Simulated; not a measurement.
# La₃In

```
CELL_PARAMETERS angstrom
5.08540 0.00000 0.00000
0.00000 5.08540 0.00000
0.00000 0.00000 5.08540
ATOMIC_POSITIONS crystal
La 0.00000 0.50000 0.50000
La 0.50000 0.00000 0.50000
La 0.50000 0.50000 0.00000
In 0.00000 0.00000 0.00000
```

Atom numbers follow the list: La1, La2, La3, In4.

The cell is COD entry 1538828, as deposited and not checked against the literature; nothing was relaxed.

Spin–orbit coupling is left out, though it moves levels of the heavy atoms by tenths of an eV or more.

Methods: DFT, PBE, all-electron LAPW, scalar-relativistic; DFT, PBE, PAW with the program's default frozen-core files, scalar-relativistic.

For LAPW: a Γ-centred 7×7×7 k mesh, Fermi–Dirac smearing of 0.05 eV, basis error target 1 meV/atom, no spin polarisation. PAW takes a cutoff of 420 eV at this cell. The runs share mesh, smearing and spin set-up. Values come from LAPW unless marked.

```
Pressure at this cell                                                                                                  : -0.13 GPa
Band gap                                                                                                               : none: bands cross the Fermi level, a metal
Density of states at the Fermi level (0.2 eV bin)                                                                      : 7.50 states/eV per cell
Löwdin charges (with 0.04 e of the cell spilling out of the atomic basis, so their sizes and signs hang on that basis) : La1 0.16, In4 -0.44 e
Bader charges (from the PAW run)                                                                                       : La1 +0.48, In4 -1.43 e
Volume per atom                                                                                                        : 32.88 Å³
```

Cost: of two timed runs behind this (inputs of 4 atoms), the shorter took 30 s of wall time and the longer 66 s, on one thread of Arm Neoverse V1. Launch command: `dft run input.yaml --threads 1 --pin off --max-ram 4096MiB --backend cpu --events-out ev --progress --plain --runs-dir out`. The hosts were shared, and the program was a development build.
